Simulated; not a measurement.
# SnS2 (Berndtite-2T) (P-3m1): settings compared

One crystal, SnS2 (Berndtite-2T), is run at these levels: PBE, PBEsol; tasks: single point.

Everything below comes from runs of the program. Logs are shortened: lines on timing, memory, paths and dates and some standing lists are left out, and cuts for length are marked.

**1. Starting point**

Symmetry: P-3m1, No. 164, trigonal system. The conventional cell has a = 3.639 Å, b = 3.639 Å, c = 5.868 Å, α = 90.00°, β = 90.00°, γ = 120.00°. Sn (site symmetry -3m) has 6 S at 2.56 Å as nearest neighbours. S (site symmetry 3m) is surrounded by 3 Sn at 2.56 Å.

**2. Single point, PBE**

input.yaml

```yaml
crystal:
  lattice:
    - [3.639, 0.0, 0.0]
    - [-1.8195, 3.1514664444, 0.0]
    - [0.0, 0.0, 5.868]
  atoms:
    - { symbol: Sn, position: [0.0, 0.0, 0.0] }
    - { symbol: S, position: [0.6666666667, 0.3333333333, 0.75] }
    - { symbol: S, position: [0.3333333333, 0.6666666667, 0.25] }
hamiltonian:
  xc: pbe
  pseudopotentials: { kind: paw }
kpoints:
  mp_grid: { grid: [8, 8, 5] }
scf:
  occupations: { method: gaussian, width: 0.05 }
output:
  forces: true
  stress: true
  eigenvalues: true
  write_density: true
  write_potential: true
  elf: true
  volumetric_format: npy
```

Potentials or basis: built-in PAW.

Started as:

```console
> dft run input.yaml --threads 2 --pin off --max-ram 5632MiB --backend cpu --events-out ev --progress --plain --runs-dir out
```

What it wrote:

```text
Warning: RAYON_NUM_THREADS=2 ignored (pool sized by the plan → 2); use --threads N
Engine: dft, x86_64-unknown-linux-gnu
Pseudopotentials: kind: paw
Pseudopotential: Sn, paw, valence charge 14, recommended cutoff 420 eV (normal), Sn.paw
Pseudopotential: S, paw, valence charge 6, recommended cutoff 420 eV (normal), S.paw
Functional definition: PBE
  parameter kappa = 0.804
  parameter beta = 0.06672455060314922
  exchange = pbe_x(kappa = kappa, mu = beta*pi^2/3)
  correlation = pbe_c(beta = beta)
Crystal: 3 atoms, lattice volume = 67.295 Å³
Basis set: ecut = 420 eV, 1315 PW (Γ), exchange–correlation on 50×50×80 points (8 copies of the dense FFT grid, shifted against one another)
Bands: 17, of which v1, the nominal top of the filled ones, is band 13 counted from 1 (12 counted from 0)
Symmetry: 12 space group operations
Space group: P-3m1 (ITA 164), of the structure as read, at distance tolerance 4.1e-5 Å
k-points: 40 of 320
Non-local potential: Sn, projectors of the file, l = 0: 2, l = 1: 2, l = 2: 2, l = 3: 2
Non-local potential: S, projectors of the file, l = 0: 2, l = 1: 2, l = 2: 2
PAW form: soft (Blöchl's): semilocal exchange-correlation on the pseudo side does not see the compensation charge
PAW one-centre angular grid: Sn, 590 points (default); XC on 64 Gauss nodes
PAW one-centre angular grid: S, 110 points (default); XC on 64 Gauss nodes
Initial density: superposition of atomic densities (neutral atoms: chi_scale 0, normalization atom), corrected by the library's trained network
Initial wavefunctions: pseudopotential atomic-orbital guess
Functional: x = pbe(κ = 0.804, μ = 0.2195149727645171), c = pbe(β = 0.06672455060314922)
SCF iter   1: F=—  HF=-7829.399547 eV  |F-HF|=—  |Δ(HF+E_count)|=         —  Δρ=1.14e-3  dr2=7.60e-4  ethr=1.77e-3  ⟨swp⟩=6.2  Hψ=4000  notcnv=0
preconditioner: auto → Resta (q_TF=auto, 2.328 Å⁻¹)  ε∞=3.0  [insulator: Δε(μ)=1.462 eV  Ē_g=16.139 eV  σ=0.050 eV  W_gap=1.00  n_scr=22 (ndim 8)  ℏωp=23.1 eV  f_vac=0.022  D(μ)=0.00/eV (n_scr^D=0)  ε∞_Penn≈3.0]
SCF iter   2: F=—  HF=-7829.398784 eV  |F-HF|=—  |Δ(HF+E_count)|=   7.63e-4  Δρ=6.11e-4  dr2=2.61e-4  ethr=2.92e-6  ⟨swp⟩=2.0  Hψ=1522  notcnv=0
SCF iter   3: F=—  HF=-7829.398954 eV  |F-HF|=—  |Δ(HF+E_count)|=   1.70e-4  Δρ=3.72e-4  dr2=6.23e-5  ethr=1.00e-6  ⟨swp⟩=2.0  Hψ=1200  notcnv=0
SCF iter   4: F=—  HF=-7829.399006 eV  |F-HF|=—  |Δ(HF+E_count)|=   5.25e-5  Δρ=1.50e-4  dr2=1.07e-5  ethr=2.40e-7  ⟨swp⟩=2.0  Hψ=943  notcnv=0
SCF iter   5: F=—  HF=-7829.399005 eV  |F-HF|=—  |Δ(HF+E_count)|=   1.49e-6  Δρ=5.77e-5  dr2=3.36e-6  ethr=4.11e-8  ⟨swp⟩=2.0  Hψ=1200  notcnv=0
SCF iter   6: F=—  HF=-7829.399004 eV  |F-HF|=—  |Δ(HF+E_count)|=   1.04e-6  Δρ=2.40e-5  dr2=4.28e-7  ethr=1.29e-8  ⟨swp⟩=2.8  Hψ=1126  notcnv=0
SCF iter   7: F=-7829.399004 eV  HF=-7829.399004 eV  |F-HF|=1.68e-8  |Δ(HF+E_count)|=   1.44e-7  Δρ=5.33e-6  dr2=2.01e-8  ethr=3.85e-10  ⟨swp⟩=9.1  Hψ=4601  notcnv=0
SCF 1 converged in 7 iterations: F = -7829.399004 eV  dr2 = 2.01e-8
SCF converged after 7 iterations
Free energy (F): -7829.399004 eV
Harris-Foulkes:  -7829.399004 eV  (|F-HF|=1.68e-8)
Internal energy: -7829.399004 eV  (E = F + TS)
E sigma→0 (E₀):  -7829.399004 eV
Fermi energy:    7.382003 eV
--- Per-component energies (eV) ---
  E_band       = -116.169204
  E_kinetic    = 401.773137
  E_local      = -1579.590867  (includes V_loc(G=0)·N_el)
  E_nonlocal   = 27.147670
  E_hartree    = 839.560819
  E_xc         = -575.197859
  E_vxc        = -269.424382  (∫ρ·V_xc dr)
  E_paw        = -5343.434003  (= ΣΔE_a)
  E_vpaw       = -375.197774  (= ΣTr[D̂ρ^β])
  E_aug_tail   = 0.000003  (compensation charges beyond the density's cutoff)
  E_ewald      = -1599.657904
  E_smearing   = -0.000000  (= −TS)
  E_closure    = -0.000000  (closes the sum)
  Σ components = -7829.399004   (vs F -7829.399004, Δ=0.00e0)
--- Forces (eV/Å), atoms counted from 1 ---
  atom   1  Sn    -0.00000000    -0.00000000     0.00000000
  atom   2  S      0.00000000    -0.00000000    -0.24833371
  atom   3  S      0.00000000     0.00000000     0.24833371
  max |Σ_I F_I| component: 2.63e-31 eV/Å
--- Stress (GPa, compression-positive) ---
        4.421988       0.000000       0.000000
        0.000000       4.421988      -0.000000
        0.000000       0.000000       4.039045
  P = ⅓ Tr σ = 4.2943 GPa (42.943 kbar)
--- Band table (eV; the first three rows and the last of 40) ---
  k-point 0: bands = ["-14.3080", "-14.3080", "-14.2623", "-14.2345", "-14.2345", "-7.2295", "-5.1380", "0.9882", "5.9932", "5.9932", "6.2725", "6.2725", "6.6525", "8.6263", "10.2998", "12.0882", "12.0882"]
  k-point 1: bands = ["-14.3080", "-14.3080", "-14.2622", "-14.2345", "-14.2345", "-7.1756", "-5.2648", "1.3035", "5.9262", "5.9554", "5.9554", "6.3278", "6.3278", "9.1428", "10.3315", "11.9938", "11.9938"]
  k-point 2: bands = ["-14.3080", "-14.3080", "-14.2621", "-14.2345", "-14.2345", "-7.0749", "-5.4758", "1.9481", "4.8940", "5.9113", "5.9113", "6.4008", "6.4008", "9.7020", "10.3772", "11.8500", "11.8500"]
  k-point 39: bands = ["-14.3515", "-14.3111", "-14.2491", "-14.2230", "-14.2068", "-4.8641", "-4.6093", "-0.4497", "2.3529", "2.7189", "3.4474", "6.0352", "6.2868", "9.4823", "12.0841", "12.3015", "13.6597"]
```

Run time: 0.65 s. Hardware: 2 threads of AMD EPYC 9R45 (Zen 5), shared host; peak memory 0.38 GiB.

What came out:

```
Free energy            : -7829.3990 eV
Pressure               : 4.3 GPa
Largest force          : 0.248 eV/Å
Band gap on the k mesh : 1.46 eV, indirect (least direct gap 1.95 eV)
```

Forces in eV/Å, atoms in the order of the input:
```
Sn   0.000  0.000  0.000
S    0.000  0.000 -0.248
S    0.000  0.000  0.248
```

Stress tensor (GPa, compression positive):
```
4.42 0.00 0.00
0.00 4.42 0.00
0.00 0.00 4.04
```

Caveat: odd divisions of the mesh miss points on the zone boundary, where band edges often lie, so the gap on the mesh can be too wide; spin-orbit coupling is left out, which moves the levels of the heavy elements; this functional lacks dispersion, which binds the layers, so the pressure and a relaxed spacing across them are unreliable. A k mesh can miss the band edges.

**3. Single point, PBEsol**

Changes to input.yaml since step 2:

```diff
@@ -10,3 +10,3 @@
 hamiltonian:
-  xc: pbe
+  xc: pbesol
   pseudopotentials: { kind: paw }
@@ -15,3 +15,3 @@
 scf:
-  occupations: { method: gaussian, width: 0.05 }
+  occupations: { method: gaussian, width: 0.1 }
 output:
@@ -20,5 +20 @@
   eigenvalues: true
-  write_density: true
-  write_potential: true
-  elf: true
-  volumetric_format: npy
```

Potentials or basis: built-in PAW.

Started as:

```console
> dft run input.yaml --threads 2 --pin off --max-ram 5632MiB --backend cpu --events-out ev --progress --plain --runs-dir out
```

Wall time 0.54 s (2 threads of AMD EPYC 9R45 (Zen 5), shared host); peak memory 0.37 GiB.

It converged, with:

```
Free energy            : -7720.8265 eV
Pressure               : 1.2 GPa
Largest force          : 0.099 eV/Å
Band gap on the k mesh : 1.37 eV, indirect (least direct gap 1.87 eV)
```

Forces on the atoms (eV/Å):
```
Sn   0.000  0.000  0.000
S    0.000  0.000 -0.099
S    0.000  0.000  0.099
```

Stress tensor (GPa, compression positive):
```
1.12 0.00 0.00
0.00 1.12 0.00
0.00 0.00 1.27
```

Levels at points of the mesh, in eV from the valence-band top:
```csv
k point,band 10,band 11,band 12,band 13,band 14,band 15,band 16,band 17
"(0.00, 0.00, 0.00)",-0.67,-0.38,-0.38,0.00,1.87,3.50,5.34,5.34
"(0.00, -0.50, 0.00)",-2.81,-2.62,-1.09,-0.31,1.64,4.33,5.77,6.04
```

Caveat: odd divisions of the mesh miss points on the zone boundary, where band edges often lie, so the gap on the mesh can be too wide; spin-orbit coupling is left out, which moves the levels of the heavy elements; this functional lacks dispersion, which binds the layers, so the pressure and a relaxed spacing across them are unreliable; the PAW data sets come from PBE, with cores solved anew for the run's functional, which leaves a small shift of forces and pressure. A k mesh can miss the band edges.
